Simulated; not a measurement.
The system is NbAl3.

```xyz
4
Lattice="-1.9170 1.9170 4.2925 1.9170 -1.9170 4.2925 1.9170 1.9170 -4.2925" Properties=species:S:1:pos:R:3 pbc="T T T"
Nb    0.0000    0.0000    0.0000
Al    1.9170    0.0000    2.1462
Al    0.0000    1.9170    2.1462
Al    0.0000    0.0000    4.2925
```

The cell comes from a database or a generator and needn't be the stable form of this composition.

Base run:

| Property | Result |
| --- | --- |
| Program | unnamed code |
| Functional | PBEsol |
| Potentials or basis | all-electron LAPW, non-relativistic |
| Cutoff | 190 eV (chosen from the basis error) |
| Basis error allowed | 0.002 eV/atom |
| k mesh | 10 × 10 × 10 |
| Occupations | fermi-dirac, width 0.05 eV |
| Spin | no spin polarisation |

Its results: pressure -0.6 GPa.

After a change of settings the same cell gave: pressure -1.0 GPa. Which change was it?
A. potentials or basis from all-electron LAPW, non-relativistic to all-electron LAPW, inner shells corrected to Dirac's equation
B. functional from PBEsol to LDA; potentials or basis from all-electron LAPW, non-relativistic to all-electron LAPW, scalar-relativistic
C. functional from PBEsol to r2SCAN; potentials or basis from all-electron LAPW, non-relativistic to all-electron LAPW, scalar-relativistic

A.

Caveats: relativity is left out, which matters for the heavier elements (some runs).

The runs don't all hold the same shells in valence.

Wall times with 4 atoms in the input: LDA band structure, 26 s; PBEsol band structure (4 runs), 15 to 28 s each; r2SCAN band structure, 29 s. They ran on 2 threads of Arm Neoverse V1. Launch command: `dft run input.yaml --threads 2 --pin off --max-ram 8192MiB --backend cpu --events-out ev --progress --plain --runs-dir out`. This isn't a like-for-like benchmark. The hosts were shared, and the program was a development build.
